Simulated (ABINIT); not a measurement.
Input of an ABINIT 10.8.3 (patched build) run:

File run.abi:

```
# Pseudopotentials
pp_dirpath "./"
pseudos "Pt.upf, Mo.upf"

# Structure
acell 3*1.0
rprim
     5.1915916699     0.0000000000     0.0000000000
    -2.5957958349     4.4960502663     0.0000000000
     0.0000000000     0.0000000000     8.5085800696
ntypat 2
znucl 78 42
natom 2
typat 1 2
xred
     0.3333333300     0.6666666700     0.5000000000
     0.6666666700     0.3333333300     0.0000000000
chkprim 0
chksymtnons 0
tolsym 1.0e-6

# Plane-wave basis
ecut 40.0

# k points
kptopt 1
ngkpt 8 8 4
nshiftk 1
shiftk 0.0 0.0 0.0

# Exchange and correlation
ixc 7

# Bands and occupations
nband 20
occopt 3
tsmear 0.00183747

# SCF cycle
nstep 100
tolvrs 1.0e-10

# Output
iomode 3
prtwf 0
prtden 0
prteig 0
prtebands 0
```

Potentials or basis: PseudoDojo NC SR LDA v0.4.1 standard.

Command:

```sh
$ mpirun --bind-to none -np 4 abinit run.abi > log 2>&1
```

Problem. What does it give for the band gap on the k mesh?

Solution. None (metal or under the smearing width).

Problem. Predict the pressure.

Solution. -0.1 GPa.

The run has no spin-orbit coupling, so splittings on Pt are missing.

Timing: the LDA single point behind this (2 atoms in its input) took 33 s (wall time) on 4 MPI ranks of AMD EPYC 7571. The host was shared with other jobs.
